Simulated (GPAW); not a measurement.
# HfTe2 (P-3m1) in GPAW: further runs

Aim: see how the results for HfTe2 move with the level of theory and the settings. Levels: PBE, PBEsol. Tasks: single point, relaxation of cell and atoms.

All numbers are computed with GPAW 26.7.0; they aren't measurements. Logs are shortened: lines on timing, memory, paths and dates and some standing lists are left out, and cuts for length are marked. The log counts tension as positive stress, the text compression.

## Step 1: Starting point

Symmetry: P-3m1, No. 164, trigonal system. The conventional cell has a = 3.992 Å, b = 3.992 Å, c = 7.032 Å, α = 90.00°, β = 90.00°, γ = 120.00°. Hf (site symmetry -3m) has 6 Te at 2.89 Å as nearest neighbours. Te (site symmetry 3m) is surrounded by 3 Hf at 2.89 Å.

The cell is a database's computed one.

## Step 2: Single point, PBE

The input, run.py:

```python
from ase.dft.bandgap import bandgap
from ase.io import read, write
from ase.units import GPa
from gpaw import GPAW, PW

atoms = read('HfTe2.xyz')

calc = GPAW(mode=PW(600),
            xc='PBE',
            kpts={'size': (8, 8, 4), 'gamma': True},
            occupations={'name': 'methfessel-paxton', 'order': 0, 'width': 0.022},
            nbands=24,
            convergence={'density': 1e-05, 'energy': 1e-05},
            maxiter=150,
            txt='gpaw.txt')
atoms.calc = calc
energy = atoms.get_potential_energy()
forces = atoms.get_forces()
stress = atoms.get_stress()
calc.write('gs.gpw')
write('result.traj', atoms)
print(f'Energy: {energy:.6f} eV')
print('Forces (eV/A):')
print(forces.round(4))
print('Stress (GPa):', (stress / GPa).round(3))
print('Fermi level:', round(calc.get_fermi_level(), 4), 'eV')
print(f'Gap: {bandgap(calc)[0]:.4f} eV, direct: {bandgap(calc, direct=True)[0]:.4f} eV')
```

The input, HfTe2.xyz:

```xyz
3
Lattice="3.9924001523 0.0000000000 0.0000000000 -1.9962000762 3.4575199540 0.0000000000 0.0000000000 0.0000000000 7.0323627100" Properties=species:S:1:pos:R:3 pbc="T T T"
Hf     0.0000000000      0.0000000000      0.0000000000
Te     1.9962000763      1.1525066512      5.2932548408
Te    -0.0000000002      2.3050133028      1.7391078692
```

Potentials or basis: GPAW PAW data sets (gpaw-data 1.2.1), pw.

The run is started by

```bash
$ OMP_NUM_THREADS=1 python run.py
```

gpaw.txt:

```text
__  _  _
 | _ |_)|_||  |
 |__||  | ||/\| - 26.7.0

Input parameters:
  mode=PW(ecut=600.0),
  convergence={'density': 1e-05, 'energy': 1e-05},
  kpts=MonkhorstPack(size=(8, 8, 4), gamma=True),
  maxiter=150,
  nbands=24,
  occupations=Occupations(name='methfessel-paxton', order=0, width=0.022),
  xc=XC(name='PBE')

Diagonalizing LCAO Hamiltonian
Converting LCAO to pw mode

             Te

         Te

       Hf

Atoms  # Å, Bohr magnetons
|   | symbol |         x |        y |        z |    initial magnetic moments |
|---|--------|-----------|----------|----------|-----------------------------|
| 0 |     Hf |  0.000000 | 0.000000 | 0.000000 | ( 0.0000,  0.0000,  0.0000) |
| 1 |     Te |  1.996200 | 1.152507 | 5.293255 | ( 0.0000,  0.0000,  0.0000) |
| 2 |     Te | -0.000000 | 2.305013 | 1.739108 | ( 0.0000,  0.0000,  0.0000) |

Unit cell  # Å
| periodic |         x |        y |        z |  lengths |     angles |
|----------|-----------|----------|----------|----------|------------|
|      yes |  3.992400 | 0.000000 | 0.000000 | 3.992400 |  90.000000 |
|      yes | -1.996200 | 3.457520 | 0.000000 | 3.992400 |  90.000000 |
|      yes |  0.000000 | 0.000000 | 7.032363 | 7.032363 | 120.000000 |

Number of symmetries: 12
Symmetry operations  # r_c * U_cc + t_c -> r_c
|    | kind |            matrix            |
|----|------|------------------------------|
|  0 |  σ   |  1, 1, 0,  0,-1, 0,  0, 0, 1 |
|  1 |  S6  |  1, 1, 0, -1, 0, 0,  0, 0,-1 |
|  2 |  E   |  1, 0, 0,  0, 1, 0,  0, 0, 1 |
|  3 |  C2  |  1, 0, 0, -1,-1, 0,  0, 0,-1 |
|  4 |  C2  |  0, 1, 0,  1, 0, 0,  0, 0,-1 |
|  5 |  C3  |  0, 1, 0, -1,-1, 0,  0, 0, 1 |
|  6 |  S6  |  0,-1, 0,  1, 1, 0,  0, 0,-1 |
|  7 |  σ   |  0,-1, 0, -1, 0, 0,  0, 0, 1 |
|  8 |  σ   | -1, 0, 0,  1, 1, 0,  0, 0, 1 |
|  9 |  i   | -1, 0, 0,  0,-1, 0,  0, 0,-1 |
| 10 |  C3  | -1,-1, 0,  1, 0, 0,  0, 0, 1 |
| 11 |  C2  | -1,-1, 0,  0, 1, 0,  0, 0,-1 |

BZ-sampling:
  Number of BZ points: 256
  Number of IBZ points: 35

  Monkhorst-Pack size: [8, 8, 4]
  Monkhorst-Pack shift: [0.0625, 0.0625, 0.125]

K-points  # in reciprocal-cell coordinates
|     |                                coordinates |     weight |
|-----|--------------------------------------------|------------|
|   0 | (  0.00000000,   0.00000000,   0.00000000) | 0.00390625 |
|   1 | (  0.00000000,   0.00000000,   0.25000000) | 0.00781250 |
|   2 | (  0.00000000,   0.00000000,   0.50000000) | 0.00390625 |
|   3 | (  0.12500000,   0.00000000,  -0.25000000) | 0.02343750 |
|   4 | (  0.12500000,   0.00000000,   0.00000000) | 0.02343750 |
|   5 | (  0.12500000,   0.00000000,   0.25000000) | 0.02343750 |
|   6 | (  0.12500000,   0.00000000,   0.50000000) | 0.02343750 |
|   7 | (  0.25000000,  -0.12500000,   0.00000000) | 0.02343750 |
|   8 | (  0.25000000,  -0.12500000,   0.25000000) | 0.04687500 |
|   9 | (  0.25000000,  -0.12500000,   0.50000000) | 0.02343750 |
| ... |                                            |            |
|  34 | (  0.50000000,   0.50000000,   0.50000000) | 0.01171875 |

Plane wave coefficients: 3258
Cutoff: 600.0 eV

Spin-components: 1 (collinear spins)
Bands:           24
Projectors:      16
Spin-degeneracy: 2
Datatype:        complex128

Parallelization:
  kpt:    1
  domain: 1
  band:   1

Density:
  Valence electrons: 24.0
  Components: 1
  Grid points: [24 24 40]
  Charge: 0.0  # |e|

Potential:
  Grid points: [24 24 40]

species:
  Hf:
    name:    Hafnium
    Z:       72.0
    valence: 12
    core:    60
    charge:  0.0  # [|e|]
    compensation charges:
      type: gauss
      rc: 0.41  # [Å]
      lmax: 2
    cutoffs:
      filter: 2.36  # [Å]
      core: 4.02  # [Å]
    projectors
    | kind |    occ | energy [eV] | rcut [Å] |
    |------|--------|-------------|----------|
    |   5s |  2.000 |     -66.831 |    1.397 |
    |   6s |  2.000 |      -5.097 |    1.397 |
    |   5p |  6.000 |     -35.599 |    1.307 |
    |   6p |  0.000 |      -1.401 |    1.307 |
    |   5d |  2.000 |      -2.699 |    1.334 |
    |    d |        |      24.513 |    1.334 |

    Using partial waves for Hf as LCAO basis

  Te:
    name:    Tellurium
    Z:       52.0
    valence: 6
    core:    46
    charge:  0.0  # [|e|]
    compensation charges:
      type: gauss
      rc: 0.36  # [Å]
      lmax: 2
    cutoffs:
      filter: 2.09  # [Å]
      core: 3.17  # [Å]
    projectors
    | kind |    occ | energy [eV] | rcut [Å] |
    |------|--------|-------------|----------|
    |   5s |  2.000 |     -15.089 |    1.180 |
    |   5p |  4.000 |      -5.955 |    1.196 |
    |    s |        |      12.123 |    1.180 |
    |    p |        |      21.256 |    1.196 |
    |    d |        |       0.000 |    1.238 |

    Using partial waves for Te as LCAO basis

Reference energy: -779467.482143  # eV

eigensolver:
  PPCG
  Converge bands: occupied
  niter=2

density mixing:
  MSR1-Mixer
  Pratt-step length: 0.05
  Maximum mixing coefficient: 0.75
  Old densities: 10
  SVD Regularization: 0.005
  Good broyden scale: 1.0
  Trust region scale: 1.0
  Backstep threshold: 4.0
  History deletion threshold: 6.0
  Fourier metric: weight=20.0, sigma=0.015

occupation numbers:
  Methfessel-Paxton:
    width: 0.0220  # eV
    order: 0

poisson solver:
  ecut: 4800.0  # eV

xc functional:
[... 9 lines left out ...]
|iter     | |      energy | eigst |  dens |
|---------|-|-------------|-------|-------|
|iter:   1| |  -16.655956 | -0.25 |       |
|iter:   2| |  -16.589569 | -2.24 | -1.14 |
|iter:   3| |  -16.419327 | -1.93 | -1.18 |
|iter:   4| |  -16.417969 | -2.74 | -1.59 |
|iter:   5| |  -16.419403 | -3.72 | -1.93 |
|iter:   6| |  -16.417421 | -3.94 | -2.16 |
|iter:   7| |  -16.417432 | -5.42 | -3.12 |
|iter:   8| |  -16.417433c| -6.64 | -3.77 |
|iter:   9| |  -16.417433c| -7.90c| -4.35 |
|iter:  10| |  -16.417433c| -8.63c| -5.25c|

Converged in 10 steps
Energy contributions relative to reference atoms: (reference = -779467.482143)

Energy contributions:
  Kinetic:          24.415294
  Coulomb:         -25.698068
  Zero:             -0.120122
  External:          0.000000
  Xc:              -15.014186
  Entropy:          -0.000702
  Spinorbit:         0.000000
  ----------------------------
  Free energy:     -16.417784
  Extrapolated:    -16.417433

dipole moment: (-7.248311, -12.554442, -25.534890)  # |e|*Ang

Fermi level: 5.818
Eigenvalues  # (at kpt = [0.000, 0.000, 0.000])
| band index |      eig [eV] | occ [0-2] |
|------------|---------------|-----------|
|          0 |       -57.104 |     2.000 |
|        ... |               |           |
|          2 |       -25.885 |     2.000 |
|          3 |       -25.884 |     2.000 |
|          4 |        -6.274 |     2.000 |
|          5 |        -5.000 |     2.000 |
|          6 |         0.843 |     2.000 |
|          7 |         3.569 |     2.000 |
|          8 |         3.569 |     2.000 |
|          9 |         5.536 |     2.000 |
|         10 |         6.061 |     0.000 |
|         11 |         6.061 |     0.000 |
|         12 |         6.631 |     0.000 |
|         13 |         6.645 |     0.000 |
|         14 |         6.645 |     0.000 |
|         15 |         9.759 |     0.000 |
|         16 |         9.759 |     0.000 |
|         17 |         9.937 |     0.000 |
|        ... |               |           |
|         23 |        16.562 |     0.000 |

No gap
No difference between direct/indirect transitions

Forces  # eV/Ang
|        x |        y |        z |
|----------|----------|----------|
|  0.00000 | -0.00000 |  0.00000 |  # Hf   0
|  0.00000 | -0.00000 | -0.20355 |  # Te   1
| -0.00000 |  0.00000 |  0.20355 |  # Te   2

Stress tensor  # eV/Ang^3
|         x |         y |         z |
|-----------|-----------|-----------|
| -0.000616 | -0.000000 |  0.000000 |
| -0.000000 | -0.000616 |  0.000000 |
|  0.000000 |  0.000000 | -0.008320 |

# Writing to gs.gpw (mode='')
```

Wall time 43 s (1 thread of Arm Neoverse V2, shared host); peak memory 0.23 GiB.

Results:

- Free energy: -16.4178 eV
- Pressure: 0.5 GPa
- Largest force: 0.204 eV/Å
- Band gap on the k mesh: none (metal or under the smearing width)

Forces in eV/Å, atoms in the order of the input:
```
Hf   0.000  0.000  0.000
Te   0.000  0.000 -0.204
Te   0.000  0.000  0.204
```

Levels at points of the mesh, in eV from the Fermi level:
| k point | band 10 | band 11 | band 12 | band 13 | band 14 | band 15 |
| --- | --- | --- | --- | --- | --- | --- |
| (0.00, 0.00, 0.00) | -0.28 | 0.24 | 0.24 | 0.81 | 0.83 | 0.83 |
| (0.00, 0.00, 0.50) | -2.21 | 0.11 | 0.11 | 0.81 | 0.81 | 1.29 |
| (0.50, 0.50, 0.00) | -2.38 | -2.26 | -1.34 | 0.08 | 2.27 | 2.29 |
| (0.50, 0.50, 0.50) | -2.38 | -1.40 | -1.11 | -0.12 | 2.27 | 2.30 |

Caveat: this functional lacks dispersion, which binds the layers, so the pressure and a relaxed spacing across them are unreliable.

## Step 3: Single point, PBE

Changes to run.py since step 2:

```diff
@@ -2,4 +2,5 @@
 from ase.io import read, write
-from ase.units import GPa
+from ase.units import Bohr, GPa
 from gpaw import GPAW, PW
+from gpaw.elf import elf_from_dft_calculation
 
@@ -10,3 +11,3 @@
             kpts={'size': (8, 8, 4), 'gamma': True},
-            occupations={'name': 'methfessel-paxton', 'order': 0, 'width': 0.022},
+            occupations={'name': 'methfessel-paxton', 'order': 0, 'width': 0.023},
             nbands=24,
@@ -27 +28,6 @@
 print(f'Gap: {bandgap(calc)[0]:.4f} eV, direct: {bandgap(calc, direct=True)[0]:.4f} eV')
+
+# fields on the real-space grid
+write('density.cube', atoms, data=calc.get_pseudo_density() * Bohr**3)
+write('potential.cube', atoms, data=calc.get_electrostatic_potential())
+write('elf.cube', atoms, data=elf_from_dft_calculation(calc).data)
```

HfTe2.xyz is that of step 2.

Potentials or basis: GPAW PAW data sets (gpaw-data 1.2.1), pw.

The run is started by

```bash
$ OMP_NUM_THREADS=1 python run.py
```

gpaw.txt:

```text
__  _  _
 | _ |_)|_||  |
 |__||  | ||/\| - 26.7.0

Input parameters:
  mode=PW(ecut=600.0),
  convergence={'density': 1e-05, 'energy': 1e-05},
  kpts=MonkhorstPack(size=(8, 8, 4), gamma=True),
  maxiter=150,
  nbands=24,
  occupations=Occupations(name='methfessel-paxton', order=0, width=0.023),
  xc=XC(name='PBE')

Diagonalizing LCAO Hamiltonian
Converting LCAO to pw mode

             Te

         Te

       Hf

Atoms  # Å, Bohr magnetons
|   | symbol |         x |        y |        z |    initial magnetic moments |
|---|--------|-----------|----------|----------|-----------------------------|
| 0 |     Hf |  0.000000 | 0.000000 | 0.000000 | ( 0.0000,  0.0000,  0.0000) |
| 1 |     Te |  1.996200 | 1.152507 | 5.293255 | ( 0.0000,  0.0000,  0.0000) |
| 2 |     Te | -0.000000 | 2.305013 | 1.739108 | ( 0.0000,  0.0000,  0.0000) |

Unit cell  # Å
| periodic |         x |        y |        z |  lengths |     angles |
|----------|-----------|----------|----------|----------|------------|
|      yes |  3.992400 | 0.000000 | 0.000000 | 3.992400 |  90.000000 |
|      yes | -1.996200 | 3.457520 | 0.000000 | 3.992400 |  90.000000 |
|      yes |  0.000000 | 0.000000 | 7.032363 | 7.032363 | 120.000000 |

Number of symmetries: 12
Symmetry operations  # r_c * U_cc + t_c -> r_c
|    | kind |            matrix            |
|----|------|------------------------------|
|  0 |  σ   |  1, 1, 0,  0,-1, 0,  0, 0, 1 |
|  1 |  S6  |  1, 1, 0, -1, 0, 0,  0, 0,-1 |
|  2 |  E   |  1, 0, 0,  0, 1, 0,  0, 0, 1 |
|  3 |  C2  |  1, 0, 0, -1,-1, 0,  0, 0,-1 |
|  4 |  C2  |  0, 1, 0,  1, 0, 0,  0, 0,-1 |
|  5 |  C3  |  0, 1, 0, -1,-1, 0,  0, 0, 1 |
|  6 |  S6  |  0,-1, 0,  1, 1, 0,  0, 0,-1 |
|  7 |  σ   |  0,-1, 0, -1, 0, 0,  0, 0, 1 |
|  8 |  σ   | -1, 0, 0,  1, 1, 0,  0, 0, 1 |
|  9 |  i   | -1, 0, 0,  0,-1, 0,  0, 0,-1 |
| 10 |  C3  | -1,-1, 0,  1, 0, 0,  0, 0, 1 |
| 11 |  C2  | -1,-1, 0,  0, 1, 0,  0, 0,-1 |

BZ-sampling:
  Number of BZ points: 256
  Number of IBZ points: 35

  Monkhorst-Pack size: [8, 8, 4]
  Monkhorst-Pack shift: [0.0625, 0.0625, 0.125]

K-points  # in reciprocal-cell coordinates
|     |                                coordinates |     weight |
|-----|--------------------------------------------|------------|
|   0 | (  0.00000000,   0.00000000,   0.00000000) | 0.00390625 |
|   1 | (  0.00000000,   0.00000000,   0.25000000) | 0.00781250 |
|   2 | (  0.00000000,   0.00000000,   0.50000000) | 0.00390625 |
|   3 | (  0.12500000,   0.00000000,  -0.25000000) | 0.02343750 |
|   4 | (  0.12500000,   0.00000000,   0.00000000) | 0.02343750 |
|   5 | (  0.12500000,   0.00000000,   0.25000000) | 0.02343750 |
|   6 | (  0.12500000,   0.00000000,   0.50000000) | 0.02343750 |
|   7 | (  0.25000000,  -0.12500000,   0.00000000) | 0.02343750 |
|   8 | (  0.25000000,  -0.12500000,   0.25000000) | 0.04687500 |
|   9 | (  0.25000000,  -0.12500000,   0.50000000) | 0.02343750 |
| ... |                                            |            |
|  34 | (  0.50000000,   0.50000000,   0.50000000) | 0.01171875 |

Plane wave coefficients: 3258
Cutoff: 600.0 eV

Spin-components: 1 (collinear spins)
Bands:           24
Projectors:      16
Spin-degeneracy: 2
Datatype:        complex128

Parallelization:
  kpt:    1
  domain: 1
  band:   1

Density:
  Valence electrons: 24.0
  Components: 1
  Grid points: [24 24 40]
  Charge: 0.0  # |e|

Potential:
  Grid points: [24 24 40]

species:
  Hf:
    name:    Hafnium
    Z:       72.0
    valence: 12
    core:    60
    charge:  0.0  # [|e|]
    compensation charges:
      type: gauss
      rc: 0.41  # [Å]
      lmax: 2
    cutoffs:
      filter: 2.36  # [Å]
      core: 4.02  # [Å]
    projectors
    | kind |    occ | energy [eV] | rcut [Å] |
    |------|--------|-------------|----------|
    |   5s |  2.000 |     -66.831 |    1.397 |
    |   6s |  2.000 |      -5.097 |    1.397 |
    |   5p |  6.000 |     -35.599 |    1.307 |
    |   6p |  0.000 |      -1.401 |    1.307 |
    |   5d |  2.000 |      -2.699 |    1.334 |
    |    d |        |      24.513 |    1.334 |

    Using partial waves for Hf as LCAO basis

  Te:
    name:    Tellurium
    Z:       52.0
    valence: 6
    core:    46
    charge:  0.0  # [|e|]
    compensation charges:
      type: gauss
      rc: 0.36  # [Å]
      lmax: 2
    cutoffs:
      filter: 2.09  # [Å]
      core: 3.17  # [Å]
    projectors
    | kind |    occ | energy [eV] | rcut [Å] |
    |------|--------|-------------|----------|
    |   5s |  2.000 |     -15.089 |    1.180 |
    |   5p |  4.000 |      -5.955 |    1.196 |
    |    s |        |      12.123 |    1.180 |
    |    p |        |      21.256 |    1.196 |
    |    d |        |       0.000 |    1.238 |

    Using partial waves for Te as LCAO basis

Reference energy: -779467.482143  # eV

eigensolver:
  PPCG
  Converge bands: occupied
  niter=2

density mixing:
  MSR1-Mixer
  Pratt-step length: 0.05
  Maximum mixing coefficient: 0.75
  Old densities: 10
  SVD Regularization: 0.005
  Good broyden scale: 1.0
  Trust region scale: 1.0
  Backstep threshold: 4.0
  History deletion threshold: 6.0
  Fourier metric: weight=20.0, sigma=0.015

occupation numbers:
  Methfessel-Paxton:
    width: 0.0230  # eV
    order: 0

poisson solver:
  ecut: 4800.0  # eV

xc functional:
[... 9 lines left out ...]
|iter     | |      energy | eigst |  dens |
|---------|-|-------------|-------|-------|
|iter:   1| |  -16.655955 | -0.25 |       |
|iter:   2| |  -16.589576 | -2.24 | -1.14 |
|iter:   3| |  -16.419299 | -1.93 | -1.18 |
|iter:   4| |  -16.418009 | -2.74 | -1.59 |
|iter:   5| |  -16.419425 | -3.72 | -1.93 |
|iter:   6| |  -16.417436 | -3.94 | -2.16 |
|iter:   7| |  -16.417447 | -5.42 | -3.12 |
|iter:   8| |  -16.417448c| -6.64 | -3.77 |
|iter:   9| |  -16.417448c| -7.90c| -4.35 |
|iter:  10| |  -16.417448c| -8.63c| -5.25c|

Converged in 10 steps
Energy contributions relative to reference atoms: (reference = -779467.482143)

Energy contributions:
  Kinetic:          24.415762
  Coulomb:         -25.698496
  Zero:             -0.120122
  External:          0.000000
  Xc:              -15.014223
  Entropy:          -0.000737
  Spinorbit:         0.000000
  ----------------------------
  Free energy:     -16.417816
  Extrapolated:    -16.417448

dipole moment: (-7.248311, -12.554443, -25.534891)  # |e|*Ang

Fermi level: 5.817
Eigenvalues  # (at kpt = [0.000, 0.000, 0.000])
| band index |      eig [eV] | occ [0-2] |
|------------|---------------|-----------|
|          0 |       -57.104 |     2.000 |
|        ... |               |           |
|          2 |       -25.885 |     2.000 |
|          3 |       -25.884 |     2.000 |
|          4 |        -6.274 |     2.000 |
|          5 |        -5.000 |     2.000 |
|          6 |         0.843 |     2.000 |
|          7 |         3.569 |     2.000 |
[... 8 lines left out ...]
|         16 |         9.759 |     0.000 |
|         17 |         9.937 |     0.000 |
|        ... |               |           |
|         23 |        16.562 |     0.000 |

No gap
No difference between direct/indirect transitions

Forces  # eV/Ang
|        x |       y |        z |
|----------|---------|----------|
|  0.00000 | 0.00000 |  0.00000 |  # Hf   0
|  0.00000 | 0.00000 | -0.20355 |  # Te   1
| -0.00000 | 0.00000 |  0.20355 |  # Te   2

Stress tensor  # eV/Ang^3
|         x |         y |         z |
|-----------|-----------|-----------|
| -0.000617 | -0.000000 |  0.000000 |
| -0.000000 | -0.000617 |  0.000000 |
|  0.000000 |  0.000000 | -0.008321 |

# Writing to gs.gpw (mode='')
```

Run time: 44 s. Hardware: 1 thread of Arm Neoverse V2, shared host; peak memory 0.23 GiB.

What came out:

| Quantity | Value |
| --- | --- |
| Free energy | -16.4178 eV |
| Pressure | 0.5 GPa |
| Largest force | 0.204 eV/Å |
| Band gap on the k mesh | none (metal or under the smearing width) |

Forces in eV/Å, atoms in the order of the input:
```
Hf   0.000  0.000  0.000
Te   0.000  0.000 -0.204
Te   0.000  0.000  0.204
```

Caveat: this functional lacks dispersion, which binds the layers, so the pressure and a relaxed spacing across them are unreliable. Spin-orbit coupling is left out, which matters for the levels of Hf, Te.

(Continued in part 2 of 2.)
